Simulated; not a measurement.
Crystal: SnO2.

```
CELL_PARAMETERS angstrom
-2.00007 2.00007 5.12368
2.00007 -2.00007 5.12368
2.00007 2.00007 -5.12368
ATOMIC_POSITIONS crystal
Sn 0.00000 0.00000 0.00000
Sn 0.75000 0.25000 0.50000
O 0.54652 0.04652 0.50000
O 0.20348 0.20348 0.00000
O 0.95348 0.45348 0.50000
O 0.79652 0.79652 0.00000
```

Measurements of this composition are mostly on another form, of space group No. 136.

Base run:

* Program: an electronic-structure code
* Functional: r2SCAN
* Potentials or basis: all-electron LAPW, scalar-relativistic
* Cutoff: 380 eV (chosen from the basis error)
* Basis error allowed: 0.002 eV/atom
* k mesh: 9 × 9 × 9
* Occupations: fermi-dirac, width 0.05 eV
* Spin: no spin polarisation

Its results: band gap on the k mesh 2.28 eV, indirect (least direct gap 2.68 eV); pressure -0.9 GPa; largest force 0.053 eV/Å.

Question: The run is repeated on the same cell with these changes: functional from r2SCAN to PBEsol. What comes out?

Answer: Band gap on the k mesh 1.56 eV, indirect (least direct gap 1.95 eV); pressure 0.6 GPa; largest force 0.083 eV/Å.

r2SCAN gives the wider gap, since meta-GGAs in the generalised Kohn-Sham scheme recover part of the derivative discontinuity.

Caveats: spin-orbit coupling is left out, which moves the levels of the heavy elements.

Wall time of the runs with 6 atoms in the input: PBEsol band structure, 30 s; r2SCAN band structure, 30 s. They ran on 4 threads of Intel Xeon Platinum 8488C (Sapphire Rapids). This isn't a like-for-like benchmark. The hosts were shared with other jobs. The program was a development build.
